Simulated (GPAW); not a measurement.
# Ce (Im-3m) in GPAW: a series of runs, part 2 of 2

GPAW 26.7.0. The steps go on from the part before.

### 3 Equation of state, LDA, collinear spin, ferromagnetic start

The input, run.py:

```python
from ase.eos import EquationOfState
from ase.io import Trajectory, read
from ase.units import GPa
from gpaw import GPAW, PW, setup_paths

setup_paths.insert(0, '.')

atoms = read('Ce.xyz')
atoms.set_initial_magnetic_moments([1.0])

traj = Trajectory('eos.traj', 'w')
volumes, energies = [], []
for x in [0.94, 0.96, 0.98, 1.0, 1.02, 1.04, 1.06]:
    a = atoms.copy()
    a.set_cell(atoms.cell * x**(1 / 3), scale_atoms=True)
    calc = GPAW(mode=PW(800),
                xc='LDA',
                kpts={'size': (8, 8, 8), 'gamma': True},
                occupations={'name': 'fermi-dirac', 'width': 0.05},
                setups={'Ce': 'jth'},
                nbands=-11,
                convergence={'density': 1e-05, 'energy': 1e-05},
                maxiter=150,
                txt=f'eos-{x:.2f}.txt')
    a.calc = calc
    energies.append(a.get_potential_energy(force_consistent=True))
    volumes.append(a.get_volume())
    p = -a.get_stress()[:3].mean() / GPa
    calc.write(f'eos-{x:.2f}.gpw')
    traj.write(a)
    print(f'{x:.2f} {volumes[-1]:10.4f} A^3 {energies[-1]:14.6f} eV {p:9.3f} GPa', flush=True)

v0, e0, B = EquationOfState(volumes, energies, eos='birchmurnaghan').fit()
print(f'V0 = {v0:.4f} A^3, E0 = {e0:.6f} eV, B0 = {B / GPa:.2f} GPa')
```

The input, Ce.xyz:

```xyz
1
Lattice="-1.9432985503 1.9432985503 1.9432985503 1.9432985503 -1.9432985503 1.9432985503 1.9432985503 1.9432985503 -1.9432985503" Properties=species:S:1:pos:R:3 pbc="T T T"
Ce     0.0000000000      0.0000000000      0.0000000000
```

Potentials or basis: JTH PAW 2.0, LDA, pw.

Run with:

```
$ OMP_NUM_THREADS=1 python run.py
```

The program printed:

```text
__  _  _
 | _ |_)|_||  |
 |__||  | ||/\| - 26.7.0

Input parameters:
  mode=PW(ecut=800.0),
  convergence={'density': 1e-05, 'energy': 1e-05},
  kpts=MonkhorstPack(size=(8, 8, 8), gamma=True),
  maxiter=150,
  nbands=-11,
  occupations=Occupations(name='fermi-dirac', width=0.05),
  setups={'Ce': 'jth'},
  xc=XC(name='LDA')

Diagonalizing LCAO Hamiltonian
Converting LCAO to pw mode

       Ce

Atoms  # Å, Bohr magnetons
|   | symbol |        x |        y |        z |    initial magnetic moments |
|---|--------|----------|----------|----------|-----------------------------|
| 0 |     Ce | 0.000000 | 0.000000 | 0.000000 | ( 0.0000,  0.0000,  1.0000) |

Unit cell  # Å
| periodic |         x |         y |         z |  lengths |     angles |
|----------|-----------|-----------|-----------|----------|------------|
|      yes | -1.903628 |  1.903628 |  1.903628 | 3.297181 | 109.471221 |
|      yes |  1.903628 | -1.903628 |  1.903628 | 3.297181 | 109.471221 |
|      yes |  1.903628 |  1.903628 | -1.903628 | 3.297181 | 109.471221 |

Number of symmetries: 48
Symmetry operations  # r_c * U_cc + t_c -> r_c
|    | kind |            matrix            |
|----|------|------------------------------|
|  0 |  σ   |  1, 1, 1,  0, 0,-1,  0,-1, 0 |
|  1 |  C4  |  1, 1, 1,  0, 0,-1, -1, 0, 0 |
|  2 |  C2  |  1, 1, 1,  0,-1, 0,  0, 0,-1 |
|  3 |  S6  |  1, 1, 1,  0,-1, 0, -1, 0, 0 |
|  4 |  S6  |  1, 1, 1, -1, 0, 0,  0, 0,-1 |
|  5 |  C4  |  1, 1, 1, -1, 0, 0,  0,-1, 0 |
|  6 |  E   |  1, 0, 0,  0, 1, 0,  0, 0, 1 |
|  7 |  σ   |  1, 0, 0,  0, 1, 0, -1,-1,-1 |
|  8 |  σ   |  1, 0, 0,  0, 0, 1,  0, 1, 0 |
|  9 |  C3  |  1, 0, 0,  0, 0, 1, -1,-1,-1 |
| 10 |  C3  |  1, 0, 0, -1,-1,-1,  0, 1, 0 |
| 11 |  σ   |  1, 0, 0, -1,-1,-1,  0, 0, 1 |
| 12 |  σ   |  0, 1, 0,  1, 0, 0,  0, 0, 1 |
| 13 |  C2  |  0, 1, 0,  1, 0, 0, -1,-1,-1 |
| 14 |  C3  |  0, 1, 0,  0, 0, 1,  1, 0, 0 |
| 15 |  S4  |  0, 1, 0,  0, 0, 1, -1,-1,-1 |
| 16 |  S4  |  0, 1, 0, -1,-1,-1,  1, 0, 0 |
| 17 |  C3  |  0, 1, 0, -1,-1,-1,  0, 0, 1 |
| 18 |  C3  |  0, 0, 1,  1, 0, 0,  0, 1, 0 |
| 19 |  S4  |  0, 0, 1,  1, 0, 0, -1,-1,-1 |
| 20 |  σ   |  0, 0, 1,  0, 1, 0,  1, 0, 0 |
| 21 |  C3  |  0, 0, 1,  0, 1, 0, -1,-1,-1 |
| 22 |  C2  |  0, 0, 1, -1,-1,-1,  1, 0, 0 |
[... 137 lines left out ...]
|---------|-|-------------|-------|-------|---------|
|iter:   1| |  -10.858550 | -0.92 |       |  +0.9988|
|iter:   2| |   -7.190770 | -1.02 | -0.22 |  +1.1331|
|iter:   3| |   -6.351891 | -1.30 | -0.61 |  +1.2095|
|iter:   4| |   -6.346951 | -3.51 | -1.36 |  +1.1743|
|iter:   5| |   -6.334399 | -3.25 | -1.36 |  +1.0298|
|iter:   6| |   -6.354722 | -2.63 | -1.55 |  +0.7076|
|iter:   7| |   -6.427999 | -2.10 | -1.70 |  +0.3407|
|iter:   8| |   -6.350538 | -1.53 | -1.16 |  +0.6265|
|iter:   9| |   -6.357486 | -3.00 | -1.76 |  +0.3524|
|iter:  10| |   -6.356048 | -4.46 | -1.93 |  +0.3278|
|iter:  11| |   -6.353444 | -4.01 | -1.89 |  +0.3706|
|iter:  12| |   -6.353558 | -3.60 | -2.12 |  +0.2639|
|iter:  13| |   -6.357642 | -3.16 | -2.13 |  +0.1700|
|iter:  14| |   -6.354482 | -3.83 | -1.97 |  +0.1744|
|iter:  15| |   -6.353862 | -4.27 | -2.46 |  +0.1181|
|iter:  16| |   -6.354407 | -3.77 | -2.49 |  +0.0650|
|iter:  17| |   -6.354397 | -5.17 | -2.63 |  +0.0136|
|iter:  18| |   -6.354232 | -5.27 | -2.77 |  -0.0325|
|iter:  19| |   -6.354390 | -5.61 | -3.09 |  -0.0448|
|iter:  20| |   -6.354296 | -5.98 | -3.10 |  -0.0159|
|iter:  21| |   -6.354306c| -7.06 | -3.83 |  -0.0061|
|iter:  22| |   -6.354298c| -7.55c| -4.23 |  -0.0000|
|iter:  23| |   -6.354301c| -7.68c| -4.76 |  -0.0001|
|iter:  24| |   -6.354301c| -8.46c| -5.33c|  +0.0000|

Converged in 24 steps
Energy contributions relative to reference atoms: (reference = -240926.531235)

Energy contributions:
  Kinetic:         -13.988186
  Coulomb:          15.793307
  Zero:              0.079867
  External:          0.000000
  Xc:               -8.220231
  Entropy:          -0.038115
  Spinorbit:         0.000000
  ----------------------------
  Free energy:      -6.373358
  Extrapolated:     -6.354301

dipole moment: (-12.796059, -12.796059, -12.796059)  # |e|*Ang

Total magnetic moment: (0.000000, 0.000000, 0.000015)

Local magnetic moments
|        x |        y |        z |
|----------|----------|----------|
| 0.000000 | 0.000000 | 0.000014 |  # Ce   0

Fermi level: 9.685
Eigenvalues  # (at kpt = [0.000, 0.000, 0.000])
| band index |      eig [eV] | occ [0-1] |      eig [eV] | occ [0-1] |
|------------|---------------|-----------|---------------|-----------|
|          0 |       -24.965 |     1.000 |       -24.965 |     1.000 |
|          1 |        -6.224 |     1.000 |        -6.224 |     1.000 |
|          2 |        -6.224 |     1.000 |        -6.224 |     1.000 |
|          3 |        -6.224 |     1.000 |        -6.224 |     1.000 |
|          4 |         6.786 |     1.000 |         6.786 |     1.000 |
|          5 |         9.822 |     0.060 |         9.822 |     0.060 |
|          6 |         9.822 |     0.060 |         9.822 |     0.060 |
|          7 |         9.822 |     0.060 |         9.822 |     0.060 |
|          8 |        10.549 |     0.000 |        10.549 |     0.000 |
|          9 |        10.549 |     0.000 |        10.549 |     0.000 |
|         10 |        10.549 |     0.000 |        10.549 |     0.000 |
|         11 |        10.764 |     0.000 |        10.764 |     0.000 |
|         12 |        11.530 |     0.000 |        11.530 |     0.000 |
|        ... |               |           |               |           |
|         16 |        14.467 |     0.000 |        14.467 |     0.000 |

No gap
No difference between direct/indirect transitions

Stress tensor  # eV/Ang^3
|         x |        y |         z |
|-----------|----------|-----------|
|  0.031573 | 0.000000 | -0.000000 |
|  0.000000 | 0.031573 |  0.000000 |
| -0.000000 | 0.000000 |  0.031573 |

# Writing to eos-0.94.gpw (mode='')
```

It took 5.5 min on 1 thread of AMD EPYC 9R14 (Zen 4), shared host; peak memory 0.38 GiB.

Results:

```yaml
Equilibrium_volume: outside the volumes run
```

Energy against volume, from the lowest point:
| volume (Å³/atom) | energy (meV/atom) |
| --- | --- |
| 27.593 | 0.00 |
| 28.181 | 19.56 |
| 28.768 | 40.69 |
| 29.355 | 62.63 |
| 29.942 | 85.34 |
| 30.529 | 108.72 |
| 31.116 | 132.52 |

Caveat: one-centre terms of the f shell are cut off; the magnetic or orbital state may not be the lowest; the program truncates these outside data sets; spin-orbit coupling is left out, which moves the levels of the heavy elements.

### 4 Equation of state, mBEEF, collinear spin, ferromagnetic start

Changes to run.py since step 3:

```diff
@@ -1 +1,3 @@
+import spglib
+from ase import Atoms
 from ase.eos import EquationOfState
@@ -3,7 +5,8 @@
 from ase.units import GPa
-from gpaw import GPAW, PW, setup_paths
+from gpaw import GPAW, PW
 
-setup_paths.insert(0, '.')
-
-atoms = read('Ce.xyz')
+atoms = read('Ce.cif')
+cell, positions, numbers = spglib.find_primitive(
+    (atoms.cell[:], atoms.get_scaled_positions(), atoms.numbers), symprec=1e-4)
+atoms = Atoms(numbers, cell=cell, scaled_positions=positions, pbc=True)
 atoms.set_initial_magnetic_moments([1.0])
@@ -16,7 +19,6 @@
     calc = GPAW(mode=PW(800),
-                xc='LDA',
+                xc='mBEEF',
                 kpts={'size': (8, 8, 8), 'gamma': True},
                 occupations={'name': 'fermi-dirac', 'width': 0.05},
-                setups={'Ce': 'jth'},
-                nbands=-11,
+                nbands=17,
                 convergence={'density': 1e-05, 'energy': 1e-05},
```

The input, Ce.cif:

```cif
data_Ce
_cell_length_a 3.88659710
_cell_length_b 3.88659710
_cell_length_c 3.88659710
_cell_angle_alpha 90.00000000
_cell_angle_beta 90.00000000
_cell_angle_gamma 90.00000000
_space_group_name_H-M_alt 'Im-3m'
_space_group_name_Hall '-I 4 2 3'
_space_group_IT_number 229
loop_
_space_group_symop_operation_xyz
'x,y,z'
'-x,-y,-z'
'-y,x,z'
'y,-x,-z'
'-x,-y,z'
'x,y,-z'
'y,-x,z'
'-y,x,-z'
'x,-y,-z'
'-x,y,z'
'-y,-x,-z'
'y,x,z'
'-x,y,-z'
'x,-y,z'
'y,x,-z'
'-y,-x,z'
'z,x,y'
'-z,-x,-y'
'z,-y,x'
'-z,y,-x'
'z,-x,-y'
'-z,x,y'
'z,y,-x'
'-z,-y,x'
'-z,x,-y'
'z,-x,y'
'-z,-y,-x'
'z,y,x'
'-z,-x,y'
'z,x,-y'
'-z,y,x'
'z,-y,-x'
'y,z,x'
'-y,-z,-x'
'x,z,-y'
'-x,-z,y'
'-y,z,-x'
'y,-z,x'
'-x,z,y'
'x,-z,-y'
'-y,-z,x'
'y,z,-x'
'-x,-z,-y'
'x,z,y'
'y,-z,-x'
'-y,z,x'
'x,-z,y'
'-x,z,-y'
'x+1/2,y+1/2,z+1/2'
'-x+1/2,-y+1/2,-z+1/2'
'-y+1/2,x+1/2,z+1/2'
'y+1/2,-x+1/2,-z+1/2'
'-x+1/2,-y+1/2,z+1/2'
'x+1/2,y+1/2,-z+1/2'
'y+1/2,-x+1/2,z+1/2'
'-y+1/2,x+1/2,-z+1/2'
'x+1/2,-y+1/2,-z+1/2'
'-x+1/2,y+1/2,z+1/2'
'-y+1/2,-x+1/2,-z+1/2'
'y+1/2,x+1/2,z+1/2'
'-x+1/2,y+1/2,-z+1/2'
'x+1/2,-y+1/2,z+1/2'
'y+1/2,x+1/2,-z+1/2'
'-y+1/2,-x+1/2,z+1/2'
'z+1/2,x+1/2,y+1/2'
'-z+1/2,-x+1/2,-y+1/2'
'z+1/2,-y+1/2,x+1/2'
'-z+1/2,y+1/2,-x+1/2'
'z+1/2,-x+1/2,-y+1/2'
'-z+1/2,x+1/2,y+1/2'
'z+1/2,y+1/2,-x+1/2'
'-z+1/2,-y+1/2,x+1/2'
'-z+1/2,x+1/2,-y+1/2'
'z+1/2,-x+1/2,y+1/2'
'-z+1/2,-y+1/2,-x+1/2'
'z+1/2,y+1/2,x+1/2'
'-z+1/2,-x+1/2,y+1/2'
'z+1/2,x+1/2,-y+1/2'
'-z+1/2,y+1/2,x+1/2'
'z+1/2,-y+1/2,-x+1/2'
'y+1/2,z+1/2,x+1/2'
'-y+1/2,-z+1/2,-x+1/2'
'x+1/2,z+1/2,-y+1/2'
'-x+1/2,-z+1/2,y+1/2'
'-y+1/2,z+1/2,-x+1/2'
'y+1/2,-z+1/2,x+1/2'
'-x+1/2,z+1/2,y+1/2'
'x+1/2,-z+1/2,-y+1/2'
'-y+1/2,-z+1/2,x+1/2'
'y+1/2,z+1/2,-x+1/2'
'-x+1/2,-z+1/2,-y+1/2'
'x+1/2,z+1/2,y+1/2'
'y+1/2,-z+1/2,-x+1/2'
'-y+1/2,z+1/2,x+1/2'
'x+1/2,-z+1/2,y+1/2'
'-x+1/2,z+1/2,-y+1/2'
loop_
_atom_site_label
_atom_site_type_symbol
_atom_site_symmetry_multiplicity
_atom_site_Wyckoff_symbol
_atom_site_fract_x
_atom_site_fract_y
_atom_site_fract_z
_atom_site_occupancy
Ce1 Ce 2 a 0.0000000000 0.0000000000 0.0000000000 1
```

Potentials or basis: GPAW PAW data sets (gpaw-data 1.2.1), pw.

Run with:

```
$ OMP_NUM_THREADS=1 python run.py
```

Wall time 19 min (1 thread of AMD EPYC 9R14 (Zen 4), shared host); peak memory 3.4 GiB.

The run converged. Its results:

| Quantity | Value |
| --- | --- |
| Equilibrium volume | 28.33 Å³/atom (rough: see the caveat) |
| Bulk modulus | 33 GPa (rough) |

Energy against volume, from the lowest point:
| volume (Å³/atom) | energy (meV/atom) |
| --- | --- |
| 27.593 | 1.93 |
| 28.181 | 0.00 |
| 28.768 | 0.48 |
| 29.355 | 3.17 |
| 29.942 | 7.78 |
| 30.529 | 13.99 |
| 31.116 | 20.85 |

Caveat: one-centre terms of the f shell are cut off; the fit is doubtful: noisy points or a state that changes with volume; the magnetic or orbital state may not be the lowest; the PAW data sets were made with another functional, which shifts forces and pressure a little; spin-orbit coupling is left out, which moves the levels of the heavy elements.
